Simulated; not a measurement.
Field gradients at the nuclei of CaZn2P2

```yaml
crystal:
  lattice:
    - [4.03800, 0.00000, 0.00000]
    - [-2.01900, 3.49701, 0.00000]
    - [0.00000, 0.00000, 6.83600]
  atoms:
    - { symbol: Ca, position: [0.00000, 0.00000, 0.00000] }
    - { symbol: Zn, position: [0.33333, 0.66667, 0.63180] }
    - { symbol: Zn, position: [0.66667, 0.33333, 0.36820] }
    - { symbol: P, position: [0.33333, 0.66667, 0.26060] }
    - { symbol: P, position: [0.66667, 0.33333, 0.73940] }
```

Atom numbers follow the list: Ca1, Zn2, Zn3, P4, P5.

The cell is COD entry 7221217, as deposited and not checked against the literature; nothing was relaxed.

Levels of theory: DFT, PBE, all-electron PAW with datasets made for the crystal, scalar-relativistic; DFT, PBE, PAW with the program's default frozen-core files, scalar-relativistic.

For the crystal-made all-electron datasets (AE datasets): a Γ-centred 10×10×5 k mesh, Fermi–Dirac smearing of 0.05 eV, cutoff 240 eV (chosen by the program for this cell), no spin polarisation. PAW takes a cutoff of 420 eV at this cell. The runs share mesh, smearing and spin set-up.

Vzz is the principal value of largest size of the traceless field-gradient tensor, in 10²¹ V/m², and η = (Vxx − Vyy)/Vzz with |Vzz| ≥ |Vyy| ≥ |Vxx|.

Give the field gradient at each independent site.


| site | site symmetry | Vzz (η), AE datasets | Vzz (η), PAW |
| --- | --- | --- | --- |
| Ca1 | -3m. | -0.02 (η = 0.00) | -0.02 (η = 0.00) |
| Zn2 | 3m. | 1.28 (η = 0.00) | 1.27 (η = 0.00) |
| P4 | 3m. | -0.49 (η = 0.00) | -0.49 (η = 0.00) |

Taking Q(Zn-67) = 0.15 b, what quadrupole coupling constant follows at Zn2 from AE datasets?

Cq = eQVzz/h = 24.180 MHz × 0.15 × (1.28) = 4.64 MHz.

Cost: of two timed runs behind this (inputs of 5 atoms), the shorter took 19 s of wall time and the longer 26 s, on 2 threads (processor not recorded). The program was a development build.
